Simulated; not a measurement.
MgSe (P6_3mc) from a database of computed structures (r2SCAN geometry), in the program:

```
Mg Se
1.0
     4.22269    0.00000    0.00000
    -2.11134    3.65696    0.00000
     0.00000    0.00000    6.81254
Mg Se
2 2
Direct
  0.66667 0.33333 0.49810
  0.33333 0.66667 0.99810
  0.66667 0.33333 0.87690
  0.33333 0.66667 0.37690
```

G0W0@r2SCAN with 395 empty bands, a screening cutoff of 140 eV and a 6×6×2 mesh (PAW, contour deformation) gives 4.481 eV over the mesh points, from an r2SCAN gap of 3.352 eV; it sums over 421 bands with 391 plane waves in the screening and a wave cutoff of 500 eV. G0W0 values are finite-basis, finite-mesh values. Spin-unpolarised throughout; all numbers are computed.

Q: Estimate the gap with starting point HSE06.

A: 4.633 eV (+0.152 eV), from a Kohn-Sham gap of 3.638 eV.

Q: Another run gave a Kohn-Sham gap of 3.352 eV and a G0W0 gap of 4.370 eV, summing over 196 bands with 159 plane waves in the screening and a wave cutoff of 500 eV. What was changed?

A: Empty bands 170, screening cutoff 80 eV. The counts of bands and plane waves show it.

The runs are scalar-relativistic, without spin-orbit coupling.

Time and hardware: 3 timed runs behind this (inputs of 4 atoms) took 2.5 to 18 min of wall time each, on 2 threads of Arm Neoverse V1. Launch command: `dft run input.yaml --threads 2 --pin off --max-ram 3686MiB --backend cpu --events-out ev --progress --plain --runs-dir out`. The hosts were shared, so the times are rough. The program was a development build.
